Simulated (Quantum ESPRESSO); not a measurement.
CuF2:

```
CELL_PARAMETERS angstrom
3.74701 0.00000 0.00000
0.00000 3.74701 0.00000
0.00000 0.00000 3.60731
ATOMIC_POSITIONS crystal
Cu 0.00000 0.00000 0.00000
F 0.00000 0.50000 0.00000
F 0.50000 0.00000 0.00000
```

The cell comes from a database or a generator and needn't be the stable form of this composition.

Base run:

* Program: Quantum ESPRESSO 7.5
* Functional: PBEsol
* Potentials or basis: GBRV 1.5 PBEsol
* Cutoff: 762 eV
* Density cutoff: 6095 eV
* k mesh: 7 × 7 × 7
* Occupations: fermi-dirac, width 0.05 eV
* Spin: no spin polarisation

Its results: band gap on the k mesh none (metal or under the smearing width); pressure -3.0 GPa.

Task: The run is repeated on the same cell with these changes: functional from PBEsol to LDA; potentials or basis from GBRV 1.5 PBEsol to GBRV 1.5 LDA. What comes out?

Result: Band gap on the k mesh none (metal or under the smearing width); pressure -6.5 GPa.

Caveats: an odd number of electrons without spin polarisation forces a metal; a magnetic or distorted state may lie lower; the run has no spin polarisation; semilocal functionals often make such compounds metallic where correlation or magnetic order opens a gap, which also shifts bond lengths.

Wall times with 3 atoms in the input: PBEsol single point, 11 s; LDA band structure, 16 s. They ran on 2 MPI ranks of AMD EPYC 9R45 (Zen 5). The times give a sense of scale, and aren't a controlled comparison. The hosts were shared, so the times are rough.
